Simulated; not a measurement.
AlAs:

```
CELL_PARAMETERS angstrom
0.00000 2.83040 2.83040
2.83040 0.00000 2.83040
2.83040 2.83040 0.00000
ATOMIC_POSITIONS crystal
As 0.75000 0.75000 0.75000
Al 0.00000 0.00000 0.00000
```

A run of the program on this cell left the log below. Logs are shortened: lines on timing, memory, paths and dates and some standing lists are left out, and cuts for length are marked.

```text
Warning: RAYON_NUM_THREADS=2 ignored (pool sized by the plan → 2); use --threads N
scf.n_extra_bands = 6 over 9 filled bands (N_el = 18.0): the run solves 15 bands
Engine: dft, x86_64-unknown-linux-gnu
Pseudopotentials: kind: paw
Pseudopotential: As, paw, valence charge 15, recommended cutoff 420 eV (normal), As.paw
Pseudopotential: Al, paw, valence charge 3, recommended cutoff 420 eV (normal), Al.paw
Functional definition: revPBE
  parameter kappa = 1.245
  parameter beta = 0.06672455060314922
  exchange = pbe_x(kappa = kappa, mu = beta*pi^2/3)
  correlation = pbe_c(beta = beta)
Crystal: 2 atoms, lattice volume = 45.350 Å³
Basis set: ecut = 420 eV, 893 PW (Γ), exchange–correlation on 54×54×54 points (8 copies of the dense FFT grid, shifted against one another)
Bands: 15, of which v1, the nominal top of the filled ones, is band 9 counted from 1 (8 counted from 0)
Symmetry: 24 space group operations
Space group: F-43m (ITA 216), of the structure as read, at distance tolerance 3.6e-5 Å
k-points: 29 of 512 (time reversal used)
Non-local potential: As, projectors of the file, l = 0: 2, l = 1: 2, l = 2: 3, l = 3: 1
Non-local potential: Al, projectors of the file, l = 0: 2, l = 1: 2, l = 2: 1
PAW form: soft (Blöchl's): semilocal exchange-correlation on the pseudo side does not see the compensation charge
PAW frozen core: As, regenerated for the run's functional, and the local potential with it (the file was generated under x = pbe(κ = 0.804, μ = 0.2195149727645171), c = pbe(β = 0.06672455060314922))
PAW frozen core: Al, regenerated for the run's functional, and the local potential with it (the file was generated under x = pbe(κ = 0.804, μ = 0.2195149727645171), c = pbe(β = 0.06672455060314922))
PAW one-centre angular grid: As, 590 points (default); XC on 64 Gauss nodes
PAW one-centre angular grid: Al, 110 points (default); XC on 64 Gauss nodes
Initial density: superposition of atomic densities (neutral atoms: chi_scale 0, normalization atom), corrected by the library's trained network
Initial wavefunctions: pseudopotential atomic-orbital guess
Functional: x = revpbe(κ = 1.245, μ = 0.2195149727645171), c = pbe(β = 0.06672455060314922)
SCF iter   1: F=—  HF=-5400.893634 eV  |F-HF|=—  |Δ(HF+E_count)|=         —  Δρ=1.52e-3  dr2=1.37e-3  ethr=1.77e-3  ⟨swp⟩=5.5  Hψ=2510  notcnv=0  defer=1
preconditioner: auto → none  [insulator: Δε(μ)=1.475 eV  Ē_g=11.455 eV  σ=0.050 eV  W_gap=1.00  n_scr=14 (ndim 8)  ℏωp=15.6 eV  f_vac=0.006  D(μ)=0.00/eV (n_scr^D=0)  ε∞_Penn≈2.9]
SCF iter   2: F=—  HF=-5400.893010 eV  |F-HF|=—  |Δ(HF+E_count)|=   6.24e-4  Δρ=5.47e-4  dr2=1.68e-4  ethr=7.63e-6  ⟨swp⟩=2.4  Hψ=931  notcnv=0  defer=6
SCF iter   3: F=—  HF=-5400.892997 eV  |F-HF|=—  |Δ(HF+E_count)|=   1.28e-5  Δρ=1.22e-4  dr2=7.09e-6  ethr=9.31e-7  ⟨swp⟩=3.0  Hψ=652  notcnv=0  defer=7
SCF iter   4: F=—  HF=-5400.892938 eV  |F-HF|=—  |Δ(HF+E_count)|=   5.87e-5  Δρ=5.43e-5  dr2=5.27e-7  ethr=3.94e-8  ⟨swp⟩=2.0  Hψ=652  notcnv=0  defer=7
iter 5 did not close the SCF: its close was put off for the readings that it lacked (scf_convergence_deferred on its scf_iter line)
SCF iter   5: F=-5400.892940 eV  HF=-5400.892940 eV  |F-HF|=1.38e-7  |Δ(HF+E_count)|=   1.52e-6  Δρ=1.37e-5  dr2=3.41e-8  ethr=2.93e-9  ⟨swp⟩=3.0  Hψ=652  notcnv=0  defer=7
SCF iter   6: F=-5400.892940 eV  HF=-5400.892940 eV  |F-HF|=1.49e-9  |Δ(HF+E_count)|=   1.57e-7  Δρ=8.61e-7  dr2=1.75e-10  ethr=1.89e-10  ⟨swp⟩=5.1  Hψ=1854  notcnv=0
SCF 1 converged in 6 iterations: F = -5400.892940 eV  dr2 = 1.75e-10
  greatest PAW one-centre occupation: 0.999 electrons in one spin orbital (limit 2), on the As atom at site 0 (counted from 0), in its partial waves of l = 2
NSCF: frozen V_eff on 142 k-points
SCF converged after 6 iterations
Free energy (F): -5400.892940 eV
Harris-Foulkes:  -5400.892940 eV  (|F-HF|=1.49e-9)
Internal energy: -5400.892940 eV  (E = F + TS)
E sigma→0 (E₀):  -5400.892940 eV
Fermi energy:    7.193198 eV
--- Per-component energies (eV) ---
  E_band       = -264.673790
  E_kinetic    = 126.750260
  E_local      = -2112.386740  (includes V_loc(G=0)·N_el)
  E_nonlocal   = -661.273118
  E_hartree    = 1130.658351
  E_xc         = -119.245627
  E_vxc        = -108.299121  (∫ρ·V_xc dr)
  E_paw        = -2308.877337  (= ΣΔE_a)
  E_vpaw       = 229.218135  (= ΣTr[D̂ρ^β])
  E_aug_tail   = 0.000006  (compensation charges beyond the density's cutoff)
  E_ewald      = -1456.336059
  E_core_change = -0.182676  (= ΣΔE_core)
  E_smearing   = -0.000000  (= −TS)
  E_closure    = 0.000000  (closes the sum)
  Σ components = -5400.892940   (vs F -5400.892940, Δ=0.00e0)
--- Forces (eV/Å), atoms counted from 1 ---
  atom   1  As     0.00000000    -0.00000000     0.00000000
  atom   2  Al    -0.00000000     0.00000000    -0.00000000
  max |Σ_I F_I| component: 1.90e-16 eV/Å
--- Stress (GPa, compression-positive) ---
        3.779463       0.000000      -0.000000
       -0.000000       3.779463       0.000000
        0.000000       0.000000       3.779463
  P = ⅓ Tr σ = 3.7795 GPa (37.795 kbar)
--- Band table (eV; the first three rows and the last of 29) ---
  k-point 0: bands = ["-27.9047", "-27.9047", "-27.9047", "-27.8941", "-27.8941", "-5.4030", "6.4360", "6.4360", "6.4360", "8.5897", "10.7611", "10.7611", "10.7611", "15.4572", "15.4572"]
  k-point 1: bands = ["-27.9047", "-27.9046", "-27.9046", "-27.8941", "-27.8941", "-5.2504", "5.0316", "6.2762", "6.2762", "9.3122", "11.0425", "11.0425", "11.1851", "14.8663", "14.8663"]
  k-point 2: bands = ["-27.9046", "-27.9043", "-27.9043", "-27.8940", "-27.8940", "-4.8270", "3.0803", "5.9600", "5.9600", "9.1293", "11.3828", "11.3828", "12.9596", "14.7713", "14.7713"]
  k-point 28: bands = ["-27.9044", "-27.9040", "-27.9028", "-27.8943", "-27.8935", "-3.4074", "1.3827", "3.2817", "3.6351", "10.8083", "12.1296", "12.1956", "12.5550", "17.0921", "18.8352"]
```

Problem. What input gives this log?

Solution. Band structure with revPBE, no spin polarisation. The files as run (others can give the same):

input.yaml
```yaml
crystal:
  lattice:
    - [0.0, 2.8304, 2.8304]
    - [2.8304, 0.0, 2.8304]
    - [2.8304, 2.8304, 0.0]
  atoms:
    - { symbol: As, position: [0.75, 0.75, 0.75] }
    - { symbol: Al, position: [0.0, 0.0, 0.0] }
hamiltonian:
  xc: revpbe
  pseudopotentials: { kind: paw }
kpoints:
  mp_grid: { grid: [8, 8, 8] }
  band_path:
    path:
      - [[0.0, 0.0, 0.0], [0.5, 0.0, 0.5], [0.5, 0.25, 0.75], [0.375, 0.375, 0.75], [0.0, 0.0, 0.0], [0.5, 0.5, 0.5], [0.625, 0.25, 0.625], [0.5, 0.25, 0.75], [0.5, 0.5, 0.5], [0.375, 0.375, 0.75]]
      - [[0.625, 0.25, 0.625], [0.5, 0.0, 0.5]]
    npoints: 14
scf:
  occupations: { method: fermi_dirac, width: 0.05 }
  n_extra_bands: 6
output:
  forces: true
  stress: true
  eigenvalues: true
  fatbands: false
```

Potentials or basis: built-in PAW.
Run with:
```bash
$ dft run input.yaml --threads 2 --pin off --max-ram 5632MiB --backend cpu --events-out ev --progress --plain --runs-dir out
```

Caveat: the PAW data sets come from PBE, with cores solved anew for the run's functional, which leaves a small shift of forces and pressure.

The revPBE band structure behind this (2 atoms in its input) took 8 s (wall time) on 2 threads of Intel Xeon at 2.5 GHz (Skylake/Cascade Lake), with a peak memory of 0.33 GiB. The host was shared with other jobs. The program was a development build.
